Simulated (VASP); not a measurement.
# BaPrO3 (R-3c) in VASP: further runs, part 2 of 2

VASP 6.6.1. Earlier steps stand in the parts before.

## 3. Single point, PBE, collinear spin, ferromagnetic start

File run.py:

```python
from ase.calculators.vasp import Vasp
from ase.dft.bandgap import bandgap
from ase.spacegroup import crystal

atoms = crystal(
    ['Pr', 'Ba', 'O'],
    basis=[[0.0, 0.0, 0.0], [0.3333333333, 0.6666666667, 0.4166666667], [0.2535786667, 0.9202453333, 0.0833333333]],
    spacegroup=167,
    setting=1,
    cellpar=[6.49254967, 6.49254967, 15.59874449, 90.0, 90.0, 120.0],
    primitive_cell=True,
)
atoms.set_initial_magnetic_moments([0.0, 0.0, 0.0, 0.0, 0.0, 0.0, 2.0, 2.0, 0.0, 0.0])
calc = Vasp(
    directory='calc',
    xc='pbe',
    pp='PBE',
    setups='minimal',
    prec='Accurate',
    encut=500,
    ediff=1e-06,
    ismear=0,
    sigma=0.02,
    lreal=False,
    lasph=True,
    nelm=100,
    algo='Normal',
    isif=2,
    lwave=False,
    lcharg=True,
    ispin=2,
    lorbit=11,
    lmaxmix=6,
    lelf=True,
    lvhar=True,
    kpts=[5, 5, 5],
    gamma=True,
    nbands=56,
)
atoms.calc = calc

print('energy (eV):', atoms.get_potential_energy())
print('free energy (eV):', atoms.get_potential_energy(force_consistent=True))
print('forces (eV/A):')
print(atoms.get_forces())
print('stress (eV/A^3, Voigt):', atoms.get_stress())
print('Fermi level (eV):', calc.get_fermi_level())
print('moment (muB):', atoms.get_magnetic_moment())
print('site moments (muB):', atoms.get_magnetic_moments())
gap, top, bottom = bandgap(calc)
print('band gap (eV):', gap, 'from (spin, k, band)', top, 'to', bottom)
```

Potentials or basis: VASP PAW PBE potentials, release 64 (O, Ba_sv, Pr).

The run is started by

```bash
> python run.py
```

Output:

```text
energy (eV): -74.82636863
free energy (eV): -74.82636863
forces (eV/A):
[[ 0.51981769  0.          0.        ]
 [ 0.25990885 -0.45017533  0.        ]
 [ 0.          0.          0.        ]
 [ 0.          0.          0.        ]
 [-0.25990885 -0.45017533  0.        ]
 [ 0.25990885  0.45017533  0.        ]
 [ 0.          0.          0.        ]
 [ 0.          0.          0.        ]
 [-0.25990885  0.45017533  0.        ]
 [-0.51981769  0.         -0.        ]]
stress (eV/A^3, Voigt): [ 0.05733776  0.05733776  0.04993867  0.         -0.          0.        ]
Fermi level (eV): 2.65049422
moment (muB): 1.9998354
site moments (muB): [-0.073 -0.073  0.002  0.002 -0.073 -0.073  1.155  1.155 -0.073 -0.073]
band gap (eV): 0.4950999999999999 from (spin, k, band) (np.int64(0), np.int64(0), np.int64(41)) to (np.int64(0), np.int64(0), np.int64(42))
```

OUTCAR:

```text
ENCUT = 500.000000
   EDIFF = 1.00e-06
   GGA = PE
   PREC = Accurate
   ISIF = 2
   ISMEAR = 0
   ISPIN = 2
   LORBIT = 11
   NELM = 100
   LASPH = .TRUE.
   LREAL = .FALSE.

 ion  position               nearest neighbor table
   1  0.163  0.337  0.750-   9 2.35  10 2.35   7 2.68   8 3.25   8 3.25
   2  0.250  0.837  0.663-   9 2.35  10 2.35   8 2.68   7 3.25   7 3.25
   3  0.337  0.750  0.163-   9 2.35  10 2.35   7 2.68   8 3.25   8 3.25
   4  0.663  0.250  0.837-   9 2.35  10 2.35   8 2.68   7 3.25   7 3.25
   5  0.750  0.163  0.337-   9 2.35  10 2.35   7 2.68   8 3.25   8 3.25
   6  0.837  0.663  0.250-   9 2.35  10 2.35   8 2.68   7 3.25   7 3.25
   7  0.750  0.750  0.750-   5 2.68   3 2.68   1 2.68   4 3.25   2 3.25   6 3.25   2 3.25   6 3.25
                             4 3.25   9 3.90  10 3.90  10 3.97   9 3.97   9 3.97  10 3.97  10 3.97
   8  0.250  0.250  0.250-   6 2.68   4 2.68   2 2.68   1 3.25   5 3.25   3 3.25   3 3.25   1 3.25
                             5 3.25  10 3.90   9 3.90   9 3.97  10 3.97  10 3.97   9 3.97   9 3.97
   9  0.000  0.000  0.000-   3 2.35   4 2.35   1 2.35   2 2.35   5 2.35   6 2.35   7 3.90   8 3.90
                             8 3.97   7 3.97   7 3.97   8 3.97   8 3.97   7 3.97
  10  0.500  0.500  0.500-   3 2.35   4 2.35   1 2.35   2 2.35   5 2.35   6 2.35   8 3.90   7 3.90
                             7 3.97   8 3.97   8 3.97   7 3.97   7 3.97   8 3.97

  LATTYP: Found a trigonal (rhomboedric) cell.
 ALAT       =     6.4098919502
 COS(alpha) =     0.4870215177

  Lattice vectors:

 A1 = (   3.2462748350,   1.8742376499,   5.1995814967)
 A2 = (  -3.2462748350,   1.8742376499,   5.1995814967)
 A3 = (  -0.0000000000,  -3.7484752997,   5.1995814967)

Analysis of symmetry for initial positions (statically):
=====================================================================
 Subroutine PRICEL returns:
 Original cell was already a primitive cell.

 Routine SETGRP: Setting up the symmetry group for a
 trigonal (rhombohedral) supercell.

 Subroutine GETGRP returns: Found 12 space group operations
 (whereof  6 operations were pure point group operations)
 out of a pool of 12 trial point group operations.

The static configuration has the point symmetry S_6 .
 The point group associated with its full space group is D_3d.

Analysis of symmetry for dynamics (positions and initial velocities):
[... 189 lines left out ...]
 cond. band min:       2.9652539686   @ k =   0.0000   0.0000   0.0000
 fundamental gap:      0.4950102157
 Fermi energy:         2.6504942211

 spin component 1

 k-point     1 :       0.0000    0.0000    0.0000
  band No.  band energies     occupation
      1     -32.1638      1.00000
      2     -32.1354      1.00000
      3     -23.5502      1.00000
      4     -23.5068      1.00000
      5     -15.6711      1.00000
      6     -15.6711      1.00000
[... 1053 lines left out ...]
     52       3.4736      0.00000
     53       3.4806      0.00000
 Fermi energy:         2.6504942211

 spin component 2

 k-point     1 :       0.0000    0.0000    0.0000
  band No.  band energies     occupation
      1     -31.6191      1.00000
      2     -31.5876      1.00000
      3     -23.5495      1.00000
      4     -23.5061      1.00000
      5     -15.5591      1.00000
      6     -15.5591      1.00000
[... 1053 lines left out ...]
     52       4.2362      0.00000
     53       4.5243      0.00000
 [bands above 53 left out]

------------------------ aborting loop because EDIFF is reached ----------------------------------------

  FORCE on cell =-STRESS in cart. coord.  units (eV):
  Direction    XX          YY          ZZ          XY          YZ          ZX
  --------------------------------------------------------------------------------------
  -------------------------------------------------------------------------------------
  Total      -10.8835392    -10.8835392     -9.4790829     -0.0000000     -0.0000000      0.0000000
  in kB      -91.8652258    -91.8652258    -80.0105621     -0.0000000     -0.0000000      0.0000000
  external PRESSURE =     -87.9136712 kB  Pullay stress =       0.0000000 kB

 VOLUME and BASIS-vectors are now :
 -----------------------------------------------------------------------------
  energy-cutoff  :      500.00
  volume of cell :      189.81
      direct lattice vectors                 reciprocal lattice vectors
     3.246274835  1.874237650  5.199581497     0.154022695  0.088925045  0.064107724
    -3.246274835  1.874237650  5.199581497    -0.154022695  0.088925045  0.064107724
    -0.000000000 -3.748475300  5.199581497     0.000000000 -0.177850089  0.064107724

 POSITION                                       TOTAL-FORCE (eV/Angst)
 -----------------------------------------------------------------------------------
     -0.56428     -1.87424      6.49948         0.519818      0.000000      0.000000
     -1.90528     -0.44844      9.09927         0.259909     -0.450175      0.000000
     -1.34100      1.42580      6.49948        -0.259909     -0.450175      0.000000
      1.34100     -1.42580      9.09927         0.259909      0.450175      0.000000
      1.90528      0.44844      6.49948        -0.259909      0.450175      0.000000
      0.56428      1.87424      9.09927        -0.519818      0.000000     -0.000000
     -0.00000      0.00000     11.69906         0.000000      0.000000      0.000000
     -0.00000      0.00000      3.89969         0.000000      0.000000      0.000000
      0.00000      0.00000      0.00000         0.000000      0.000000      0.000000
     -0.00000      0.00000      7.79937         0.000000      0.000000      0.000000
 -----------------------------------------------------------------------------------
    total drift:                               -0.000002      0.000001      0.000003

  FREE ENERGIE OF THE ION-ELECTRON SYSTEM (eV)
  ---------------------------------------------------
  free  energy   TOTEN  =       -74.8263686310 eV

  energy  without entropy=      -74.8263686310  energy(sigma->0) =      -74.82636863

 total charge

# of ion       s       p       d       f       tot
--------------------------------------------------
    1        1.571   3.366   0.000   0.000   4.936
    2        1.571   3.366   0.000   0.000   4.936
    3        1.571   3.366   0.000   0.000   4.936
    4        1.571   3.366   0.000   0.000   4.936
    5        1.571   3.366   0.000   0.000   4.936
    6        1.571   3.366   0.000   0.000   4.936
    7        1.999   5.619   0.261   0.000   7.879
    8        1.999   5.619   0.261   0.000   7.879
    9        1.952   5.382   0.533   1.897   9.764
   10        1.952   5.382   0.533   1.897   9.764
--------------------------------------------------
tot         17.328  42.197   1.588   3.793  64.905

 magnetization (x)

# of ion       s       p       d       f       tot
--------------------------------------------------
    1       -0.002  -0.071   0.000   0.000  -0.073
    2       -0.002  -0.071   0.000   0.000  -0.073
    3       -0.002  -0.071   0.000   0.000  -0.073
    4       -0.002  -0.071   0.000   0.000  -0.073
    5       -0.002  -0.071   0.000   0.000  -0.073
    6       -0.002  -0.071   0.000   0.000  -0.073
    7        0.000  -0.000   0.002   0.000   0.002
    8        0.000  -0.000   0.002   0.000   0.002
    9       -0.011  -0.035   0.011   1.190   1.155
   10       -0.011  -0.035   0.011   1.190   1.155
--------------------------------------------------
tot         -0.033  -0.496   0.025   2.380   1.876
```

INCAR:

```text
ENCUT = 500.000000
SIGMA = 0.020000
EDIFF = 1.00e-06
ALGO = Normal
GGA = PE
PREC = Accurate
ISIF = 2
ISMEAR = 0
ISPIN = 2
LMAXMIX = 6
LORBIT = 11
NBANDS = 56
NELM = 100
LASPH = .TRUE.
LCHARG = .TRUE.
LELF = .TRUE.
LVHAR = .TRUE.
LWAVE = .FALSE.
LREAL = .FALSE.
MAGMOM = 8*0.0000 2*2.0000
```

Run time: 17 min. Hardware: 1 thread of Intel Xeon Platinum 8488C (Sapphire Rapids), shared host; peak memory 0.61 GiB.

What came out:

```
Free energy                                           : -74.8264 eV
Pressure                                              : -8.8 GPa
Largest force                                         : 0.520 eV/Å
Band gap on the k mesh                                : 0.50 eV, direct
Net moment                                            : 2.00 μB per cell
Site moments                                          : O -0.07; Ba +0.00; Pr +1.16 μB
Valence electrons inside the program's atomic spheres : O 4.94; Ba 7.88; Pr 9.76
```

Forces on the atoms (eV/Å):
```
O    0.520  0.000  0.000
O    0.260 -0.450  0.000
Ba   0.000  0.000  0.000
Ba   0.000  0.000  0.000
O   -0.260 -0.450  0.000
O    0.260  0.450  0.000
Pr   0.000  0.000  0.000
Pr   0.000  0.000  0.000
O   -0.260  0.450  0.000
O   -0.520  0.000  0.000
```

Caveat: the magnetic or orbital state may not be the lowest; spin-orbit coupling is left out, which moves the levels of the heavy elements; an odd mesh through Γ misses points on the zone boundary, where band edges often lie; without U or exact exchange the f levels are misplaced, which can close gaps and shift moments and volumes.
